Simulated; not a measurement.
**W$_{2}$N$_{3}$: enthalpy against pressure**

W$_{2}$N$_{3}$, Cm, a = 4.978 Å, b = 8.566 Å, c = 5.315 Å, β = 108.3°. The structure is a Materials Project entry; whether it is the stable form wasn't checked. The program: PBEsol, PAW, 420 eV, Γ-centred 8×8×8 mesh on 10 atoms, Gaussian smearing 0.10 eV; no spin polarisation. Cell and atoms are relaxed at each pressure, and no other structure is tried, so the rows at high pressure may lie past a change of phase. y is the enthalpy over the state at zero pressure; there V0 = 10.757 Å³/atom. The pressures are the targets, met within 0.01 GPa.

```tsv
P (GPa)	y (eV/atom)
-3.0	?
0.0	0.0000
3.0	0.2004
8.0	0.5299
15.0	0.9826
30.0	1.9230
```

Task: Fit y = c1 P + c2 P² + c3 P³ to the other rows, say what c1 and c2 mean, and predict the missing value.

Result: Least squares on the rows shown. y = 0.067137 P − 0.00011623 P² + 4.9949×10⁻⁷ P³. Since dH/dP = V, c1 is V0: 0.067137 eV/GPa × 160.2 = 10.755 Å³ against 10.757; c2 = −V0/(2B0) gives B0 = 289 GPa, where a Birch–Murnaghan fit to the volumes of the same runs (not shown) gives 283 GPa. At P = -3.0 the fit asked for gives -0.2025 eV/atom. The run gave -0.2025 eV/atom, the same to the digits shown.

Spin–orbit coupling is left out, which can shift energies with elements as heavy as these.

Cost: 6 of the runs behind this (inputs of 10 atoms) needed 78 s to 7.8 min of wall time each (median 98 s), on 2 threads of AMD EPYC 9R45 (Zen 5) or Arm Neoverse V1. Of these: PBEsol cell relaxation, 7.8 min. The hosts were shared with other jobs. The program was a development build.
